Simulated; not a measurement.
CuO (Tenorite):

```xyz
4
Lattice="2.3418 -1.7113 0.0000 2.3418 1.7113 0.0000 -0.8500 0.0000 5.0579" Properties=species:S:1:pos:R:3 pbc="T T T"
Cu    0.7459   -0.8557    2.5289
Cu    1.1709    0.8557    0.0000
O     1.7043    0.2793    3.7934
O     2.1293   -0.2793    1.2645
```

```yaml
Program: an electronic-structure code
Task: relaxation of cell and atoms
Functional: LDA
Potentials_or_basis: all-electron LAPW, scalar-relativistic
Basis_error_allowed: 0.002 eV/atom
k_mesh: 10 × 10 × 5
Occupations: fermi-dirac, width 0.05 eV
Spin: no spin polarisation
```

At the start: volume 10.13 Å³/atom.

Q: How do energy, volume and symmetry change on relaxing?

A: Over 10 steps the energy falls by 49.6 meV/atom and the volume is 10.28 Å³/atom (+1.4 %); space group P4_2/mmc (No. 131, to 0.05 Å).

Step by step:
```
step  energy change (eV)  largest force (eV/Å)  volume (Å³)
   1              0.0000                0.4644        40.54
   2             -0.0584                0.3536        39.78
   3             -0.1116                0.0409        38.98
   4             -0.1351                0.0340        39.56
   5             -0.1726                0.0222        40.69
   6             -0.1934                0.0795        41.26
   7             -0.1981                0.0001        41.10
   8             -0.1983                0.0062        41.13
   9             -0.1983                0.0029        41.12
  10             -0.1984                0.0030        41.12
```

Final structure:
```
Cu O
1.0
     2.01489   -2.01644    0.15599
     2.01489    2.01644    0.15599
    -0.39444    0.00000    5.02987
Cu O
2 2
Direct
  0.50000 0.00000 0.50000
  0.00000 0.50000 0.00000
  0.49960 0.50040 0.75000
  0.50040 0.49960 0.25000
```

Caveat: the run has no spin polarisation.

Time and hardware: the LDA cell relaxation behind this (4 atoms in its input) took 5.1 min (wall time) on 2 threads of Intel Xeon at 2.7 GHz, with a peak memory of 1 GiB. Launch command: `dft run input.yaml --threads 2 --pin off --max-ram 6144MiB --backend cpu --events-out ev --progress --plain --runs-dir out`. The host was shared with other jobs. The program was a development build.
